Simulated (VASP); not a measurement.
# BP (F-43m) in VASP: notebook

One crystal, BP, is run at these levels: r2SCAN; tasks: single point.

Program: VASP 6.6.1. These are calculated values, not measurements. Logs are shortened: lines on timing, memory, paths and dates and some standing lists are left out, and cuts for length are marked.

### Step 1. The structure

The structure is cubic, space group F-43m (No. 216). Conventional cell: a = 4.538 Å, b = 4.538 Å, c = 4.538 Å, α = 90.00°, β = 90.00°, γ = 90.00°. P (site symmetry -43m) is surrounded by 4 B at 1.97 Å. B (site symmetry -43m) has 4 P at 1.97 Å as nearest neighbours.

### Step 2. Single point, r2SCAN

File INCAR:

```
SYSTEM = BP
PREC = Accurate
ENCUT = 650
EDIFF = 1E-7
ISMEAR = 0
SIGMA = 0.05
LREAL = .FALSE.
LASPH = .TRUE.
NELM = 100
ALGO = Normal
ISIF = 2
LWAVE = .FALSE.
LCHARG = .FALSE.
METAGGA = R2SCAN
LMIXTAU = .TRUE.
ADDGRID = .FALSE.
```

File KPOINTS:

```
regular mesh
0
G
  3 3 3
  0 0 0
```

File POSCAR:

```
BP
1.0
    0.0000000000      2.2690000000      2.2690000000
    2.2690000000      0.0000000000      2.2690000000
    2.2690000000      2.2690000000      0.0000000000
P B
1 1
Direct
    0.7500000000      0.7500000000      0.7500000000
    0.0000000000      0.0000000000      0.0000000000
```

Potentials or basis: VASP PAW PBE potentials, release 64 (P, B).

Run with:

```
$ cat potpaw_PBE.64/P/POTCAR potpaw_PBE.64/B/POTCAR > POTCAR
$ mpirun -np 1 vasp_std > vasp.out
```

OUTCAR:

```text
SYSTEM = BP
   PREC = Accurate
   ENCUT = 650
   EDIFF = 1E-7
   ISMEAR = 0
   LREAL = .FALSE.
   LASPH = .TRUE.
   NELM = 100
   ISIF = 2
   METAGGA = R2SCAN

 Found      4 irreducible k-points:

 Following reciprocal coordinates:
            Coordinates               Weight
  0.000000  0.000000  0.000000      1.000000
  0.333333  0.000000  0.000000      8.000000
  0.333333  0.333333  0.000000      6.000000
 -0.333333  0.333333  0.000000     12.000000
   k-points           NKPTS =      4   k-points in BZ     NKDIM =      4   number of bands    NBANDS=      8
   number of dos      NEDOS =    301   number of ions     NIONS =      2
   total plane-waves  NPLWV =  21952
   dimension x,y,z NGX =    28 NGY =   28 NGZ =   28
   dimension x,y,z NGXF=    56 NGYF=   56 NGZF=   56
   ions per type =               1   1
   NGX,Y,Z   is equivalent  to a cutoff of  14.51, 14.51, 14.51 a.u.
   NGXF,Y,Z  is equivalent  to a cutoff of  29.01, 29.01, 29.01 a.u.
 SYSTEM =  BP
   PREC   = accura    normal or accurate (medium, high low for compatibility)
   ISTART =      0    job   : 0-new  1-cont  2-samecut
   ICHARG =      2    charge: 1-file 2-atom 10-const
   ISPIN  =      1    spin polarized calculation?
   LNONCOLLINEAR =      F non collinear calculations
   LSORBIT =      F    spin-orbit coupling
   LASPH  =      T    aspherical Exc in radial PAW
   ENCUT  =  650.0 eV  47.77 Ry    6.91 a.u.   6.67  6.67  6.67*2*pi/ulx,y,z
   NELM   =    100;   NELMIN=  2; NELMDL= -5     # of ELM steps
   EDIFF  = 0.1E-06   stopping-criterion for ELM
   LREAL  =      F    real-space projection
   EDIFFG = 0.1E-05   stopping-criterion for IOM
   NSW    =      0    number of steps for IOM
   IBRION =     -1    ionic relax: 0-MD 1-quasi-New 2-CG
   NFREE  =      0    steps in history (QN), initial steepest desc. (CG)
   ISIF   =      2    stress and relaxation
   ISYM   =      2    0-nonsym 1-usesym 2-fastsym
   POTIM  = 0.5000    time-step for ionic-motion
   TEBEG  =    0.0;   TEEND  =   0.0 temperature during run
   PSTRESS=    0.0 pullay stress
   NELECT =       8.0000    total number of electrons
   NUPDOWN=      -1.0000    fix difference up-down
   EMIN   =  10.00;   EMAX   =-10.00  energy-range for DOS
   EFERMI =   0.00;   METHOD = LEGACY
   ISMEAR =     0;   SIGMA  =   0.05  broadening in eV -4-tet -1-fermi 0-gaus
   EFERMI_NEDOS =   21; number of points for ismear=-14 and -15
   IALGO  =     38    algorithm
   IMIX   =      4    mixing-type and parameters
     AMIX     =   0.40;   BMIX     =  1.00
     AMIX_MAG =   1.60;   BMIX_MAG =  1.00
  volume/ion in A,a.u.               =      11.68        78.83
  Fermi-wavevector in a.u.,A,eV,Ry     =   1.145320  2.164342 17.847562  1.311759
  Thomas-Fermi vector in A             =   2.282009
   LORBIT       =      0    0 simple, 1 ext, 2 COOP (PROOUT), +10 PAW based schemes
   METAGGA = R2SCAN    functional components
   LHFCALC =     F    Hartree Fock is set to
   AEXX    =    0.0000 exact exchange contribution
   IVDW    =     0    specifies the selected vdW correction
   LEPSILON=     F    determine dielectric tensor
   LRPA    =     F    only Hartree local field effects (RPA)
 non-spin polarized calculation
 Gauss-broadening in eV      SIGMA  =   0.05
  energy-cutoff  :      650.00
  volume of cell :       23.36
 maximum number of plane-waves:       893
 NGX is ok and might be reduce to    28
   NGX = 13   NGY = 13   NGZ = 13

 number of electron       8.0000000 magnetization

 Free energy of the ion-electron system (eV)
  ---------------------------------------------------
  ext. energy  EPLUGINS =         0.00000000
  ---------------------------------------------------
  free energy    TOTEN  =       -16.67506403 eV

  energy without entropy =      -16.67506403  energy(sigma->0) =      -16.67506403

 E-fermi :   7.7829     XC(G=0): -11.4490

 val. band max:        7.4876745740   @ k =   0.0000   0.0000   0.0000
 cond. band min:       9.0363879430   @ k =   0.3333   0.3333   0.0000
 fundamental gap:      1.5487133690
 Fermi energy:         7.7828776764

 k-point     1 :       0.0000    0.0000    0.0000
  band No.  band energies     occupation
      1      -8.7870      2.00000
      2       7.4877      2.00000
      3       7.4877      2.00000
      4       7.4877      2.00000
      5      11.1011      0.00000
      6      11.1011      0.00000
      7      11.1011      0.00000
      8      15.5157      0.00000

 k-point     2 :       0.3333    0.0000    0.0000
  band No.  band energies     occupation
      1      -6.7733      2.00000
      2       0.3904      2.00000
      3       5.9253      2.00000
      4       5.9253      2.00000
      5      11.7275      0.00000
      6      12.6418      0.00000
      7      12.6418      0.00000
      8      18.3666      0.00000

 k-point     3 :       0.3333    0.3333    0.0000
  band No.  band energies     occupation
      1      -6.0583      2.00000
      2       1.5558      2.00000
      3       3.7879      2.00000
      4       3.7879      2.00000
      5       9.0364      0.00000
      6      11.0547      0.00000
      7      17.7799      0.00000
      8      17.7799      0.00000

 k-point     4 :      -0.3333    0.3333    0.0000
  band No.  band energies     occupation
      1      -4.1155      2.00000
      2      -0.8333      2.00000
      3       0.8465      2.00000
      4       4.2458      2.00000
      5      10.3620      0.00000
      6      16.2595      0.00000
      7      16.6158      0.00000
      8      17.9408      0.00000

------------------------ aborting loop because EDIFF is reached ----------------------------------------

  FORCE on cell =-STRESS in cart. coord.  units (eV):
  Direction    XX          YY          ZZ          XY          YZ          ZX
  --------------------------------------------------------------------------------------
  -------------------------------------------------------------------------------------
  Total        0.4389352      0.4389352      0.4389352     -0.0000000      0.0000000     -0.0000000
  in kB       30.1007634     30.1007634     30.1007634     -0.0000000      0.0000000     -0.0000000
  external PRESSURE =      30.1007634 kB  Pullay stress =       0.0000000 kB

 VOLUME and BASIS-vectors are now :
 -----------------------------------------------------------------------------
  energy-cutoff  :      650.00
  volume of cell :       23.36
      direct lattice vectors                 reciprocal lattice vectors
     0.000000000  2.269000000  2.269000000    -0.220361393  0.220361393  0.220361393
     2.269000000  0.000000000  2.269000000     0.220361393 -0.220361393  0.220361393
     2.269000000  2.269000000  0.000000000     0.220361393  0.220361393 -0.220361393

 POSITION                                       TOTAL-FORCE (eV/Angst)
 -----------------------------------------------------------------------------------
      3.40350      3.40350      3.40350         0.000000     -0.000000     -0.000000
      0.00000      0.00000      0.00000        -0.000000      0.000000      0.000000
 -----------------------------------------------------------------------------------
    total drift:                                0.000000      0.000000      0.000000

  FREE ENERGIE OF THE ION-ELECTRON SYSTEM (eV)
  ---------------------------------------------------
  free  energy   TOTEN  =       -16.6750640270 eV

  energy  without entropy=      -16.6750640270  energy(sigma->0) =      -16.67506403
```

Wall time 13 s (1 thread of Intel Xeon 6975P-C (Granite Rapids), shared host); peak memory 0.15 GiB.

These settings aren't checked as converged: the numbers below hold their error.

Results:

```yaml
Free_energy: -16.6751 eV
Pressure: 3.0 GPa
Band_gap_on_the_k_mesh: 1.55 eV, indirect (least direct gap 3.61 eV)
```

Caveat: the k mesh is coarse (spacing up to 0.80 Å⁻¹), so the values aren't converged; the PAW data sets were made with another functional, which shifts forces and pressure a little; an odd mesh through Γ misses points on the zone boundary, where band edges often lie.

### Step 3. Single point, r2SCAN

INCAR is that of step 2.

KPOINTS is that of step 2.

File POSCAR:

```
BP
1.0
    0.0000000000      2.2690000000      2.2690000000
    2.2690000000      0.0000000000      2.2690000000
    2.2690000000      2.2690000000      0.0000000000
P B
1 1
Direct
    0.7505190000      0.7644060000      0.7695830000
   -0.0083380000     -0.0190460000     -0.0237920000
```

Potentials or basis: VASP PAW PBE potentials, release 64 (P, B).

Run with:

```
$ cat potpaw_PBE.64/P/POTCAR potpaw_PBE.64/B/POTCAR > POTCAR
$ mpirun -np 1 vasp_std > vasp.out
```

OUTCAR:

```text
SYSTEM = BP
   PREC = Accurate
   ENCUT = 650
   EDIFF = 1E-7
   ISMEAR = 0
   LREAL = .FALSE.
   LASPH = .TRUE.
   NELM = 100
   ISIF = 2
   METAGGA = R2SCAN

 Found     14 irreducible k-points:

 Following reciprocal coordinates:
            Coordinates               Weight
  0.000000  0.000000  0.000000      1.000000
  0.333333  0.000000  0.000000      2.000000
  0.000000  0.333333  0.000000      2.000000
  0.000000  0.000000  0.333333      2.000000
  0.333333  0.333333  0.333333      2.000000
  0.333333  0.333333  0.000000      2.000000
   k-points           NKPTS =     14   k-points in BZ     NKDIM =     14   number of bands    NBANDS=      8
   number of dos      NEDOS =    301   number of ions     NIONS =      2
   total plane-waves  NPLWV =  21952
   dimension x,y,z NGX =    28 NGY =   28 NGZ =   28
   dimension x,y,z NGXF=    56 NGYF=   56 NGZF=   56
   ions per type =               1   1
   NGX,Y,Z   is equivalent  to a cutoff of  14.51, 14.51, 14.51 a.u.
   NGXF,Y,Z  is equivalent  to a cutoff of  29.01, 29.01, 29.01 a.u.
 SYSTEM =  BP
   PREC   = accura    normal or accurate (medium, high low for compatibility)
   ISTART =      0    job   : 0-new  1-cont  2-samecut
   ICHARG =      2    charge: 1-file 2-atom 10-const
   ISPIN  =      1    spin polarized calculation?
   LNONCOLLINEAR =      F non collinear calculations
   LSORBIT =      F    spin-orbit coupling
   LASPH  =      T    aspherical Exc in radial PAW
   ENCUT  =  650.0 eV  47.77 Ry    6.91 a.u.   6.67  6.67  6.67*2*pi/ulx,y,z
   NELM   =    100;   NELMIN=  2; NELMDL= -5     # of ELM steps
   EDIFF  = 0.1E-06   stopping-criterion for ELM
   LREAL  =      F    real-space projection
   EDIFFG = 0.1E-05   stopping-criterion for IOM
   NSW    =      0    number of steps for IOM
   IBRION =     -1    ionic relax: 0-MD 1-quasi-New 2-CG
   NFREE  =      0    steps in history (QN), initial steepest desc. (CG)
   ISIF   =      2    stress and relaxation
   ISYM   =      2    0-nonsym 1-usesym 2-fastsym
   POTIM  = 0.5000    time-step for ionic-motion
   TEBEG  =    0.0;   TEEND  =   0.0 temperature during run
   PSTRESS=    0.0 pullay stress
   NELECT =       8.0000    total number of electrons
   NUPDOWN=      -1.0000    fix difference up-down
   EMIN   =  10.00;   EMAX   =-10.00  energy-range for DOS
   EFERMI =   0.00;   METHOD = LEGACY
   ISMEAR =     0;   SIGMA  =   0.05  broadening in eV -4-tet -1-fermi 0-gaus
   EFERMI_NEDOS =   21; number of points for ismear=-14 and -15
   IALGO  =     38    algorithm
   IMIX   =      4    mixing-type and parameters
     AMIX     =   0.40;   BMIX     =  1.00
     AMIX_MAG =   1.60;   BMIX_MAG =  1.00
  volume/ion in A,a.u.               =      11.68        78.83
  Fermi-wavevector in a.u.,A,eV,Ry     =   1.145320  2.164342 17.847562  1.311759
  Thomas-Fermi vector in A             =   2.282009
   LORBIT       =      0    0 simple, 1 ext, 2 COOP (PROOUT), +10 PAW based schemes
   METAGGA = R2SCAN    functional components
   LHFCALC =     F    Hartree Fock is set to
   AEXX    =    0.0000 exact exchange contribution
   IVDW    =     0    specifies the selected vdW correction
   LEPSILON=     F    determine dielectric tensor
   LRPA    =     F    only Hartree local field effects (RPA)
 non-spin polarized calculation
 Gauss-broadening in eV      SIGMA  =   0.05
  energy-cutoff  :      650.00
  volume of cell :       23.36
 maximum number of plane-waves:       893
 NGX is ok and might be reduce to    28
   NGX = 13   NGY = 13   NGZ = 13

 number of electron       8.0000000 magnetization

 Free energy of the ion-electron system (eV)
  ---------------------------------------------------
  ext. energy  EPLUGINS =         0.00000000
  ---------------------------------------------------
  free energy    TOTEN  =       -15.98475839 eV

  energy without entropy =      -15.98086145  energy(sigma->0) =      -15.98280992

 E-fermi :   8.6540     XC(G=0): -11.4705

 val. band max:        8.2549751843   @ k =   0.0000   0.0000   0.0000
 cond. band min:       8.6827672935   @ k =   0.3333   0.3333   0.0000
 fundamental gap:      0.4277921091
 Fermi energy:         8.6539693254

 k-point     1 :       0.0000    0.0000    0.0000
  band No.  band energies     occupation
      1      -8.8895      2.00000
      2       5.4429      2.00000
      3       8.2550      2.00000
      4       8.8975      0.00000
      5       9.9836      0.00000
      6      10.3102      0.00000
      7      12.5603      0.00000
      8      15.2494      0.00000
[... 45 lines left out ...]
 k-point     6 :       0.3333    0.3333    0.0000
  band No.  band energies     occupation
      1      -6.2076      2.00000
      2       1.1198      2.00000
      3       3.9095      2.00000
      4       4.0013      2.00000
      5       8.6828      0.41534
      6      10.9211      0.00000
      7      17.6102      0.00000
      8      17.9778      0.00000

 [... further k-points ...]

------------------------ aborting loop because EDIFF is reached ----------------------------------------

  FORCE on cell =-STRESS in cart. coord.  units (eV):
  Direction    XX          YY          ZZ          XY          YZ          ZX
  --------------------------------------------------------------------------------------
  -------------------------------------------------------------------------------------
  Total        1.4271029      1.2796353      1.1684442      1.5755315      1.9822801      1.6238138
  in kB       97.8661242     87.7532709     80.1281401    108.0448795    135.9383901    111.3559224
  external PRESSURE =      88.5825118 kB  Pullay stress =       0.0000000 kB

 VOLUME and BASIS-vectors are now :
 -----------------------------------------------------------------------------
  energy-cutoff  :      650.00
  volume of cell :       23.36
      direct lattice vectors                 reciprocal lattice vectors
     0.000000000  2.269000000  2.269000000    -0.220361393  0.220361393  0.220361393
     2.269000000  0.000000000  2.269000000     0.220361393 -0.220361393  0.220361393
     2.269000000  2.269000000  0.000000000     0.220361393  0.220361393 -0.220361393

 POSITION                                       TOTAL-FORCE (eV/Angst)
 -----------------------------------------------------------------------------------
      3.48062      3.44911      3.43736        -3.817353     -3.426441     -3.414701
      4.44080      4.46510      4.47587         3.817353      3.426441      3.414701
 -----------------------------------------------------------------------------------
    total drift:                               -0.000084     -0.000012      0.000013

  FREE ENERGIE OF THE ION-ELECTRON SYSTEM (eV)
  ---------------------------------------------------
  free  energy   TOTEN  =       -15.9847583866 eV

  energy  without entropy=      -15.9808614453  energy(sigma->0) =      -15.98280992
```

stdout:

```text
POSCAR found type information on POSCAR P B
 POSCAR found :  2 types and       2 ions
 scaLAPACK will be used
 -----------------------------------------------------------------------------
|                                                                             |
|                                                                             |
|     You enforced a specific xc type in the INCAR file but a different       |
|     I HOPE YOU KNOW WHAT YOU ARE DOING!                                     |
|                                                                             |
 -----------------------------------------------------------------------------

 LDA part: xc-table for (None), standard interpolation
 POSCAR, INCAR and KPOINTS ok, starting setup
 FFT: planning ... GRIDC
 FFT: planning ... GRID_SOFT
 FFT: planning ... GRID
 WAVECAR not read
 entering main loop
```

Run time: 17 s. Hardware: 1 thread of Intel Xeon 6975P-C (Granite Rapids), shared host; peak memory 0.15 GiB.

The run converged, but some of its settings lie outside the range that counts as converged, so its numbers aren't taken as properties of the crystal.

Results:

```yaml
Free_energy: -15.9848 eV
Pressure: 8.9 GPa
Largest_force: 6.162 eV/Å
Band_gap_on_the_k_mesh: none (metal or under the smearing width)
```

Caveat: the k mesh is coarse (spacing up to 0.80 Å⁻¹), so the values aren't converged; the PAW data sets were made with another functional, which shifts forces and pressure a little.

### Step 4. For comparison

An earlier run on the cell as given: functional PBEsol; potentials or basis VASP PAW PBE potentials, release 64 (P, B); cutoff 520 eV; k mesh 10 × 10 × 10; occupations fermi-dirac, width 0.05 eV; no spin polarisation.

- Pressure: -1.9 GPa
- Band gap on the k mesh: 1.13 eV, indirect (least direct gap 3.36 eV)
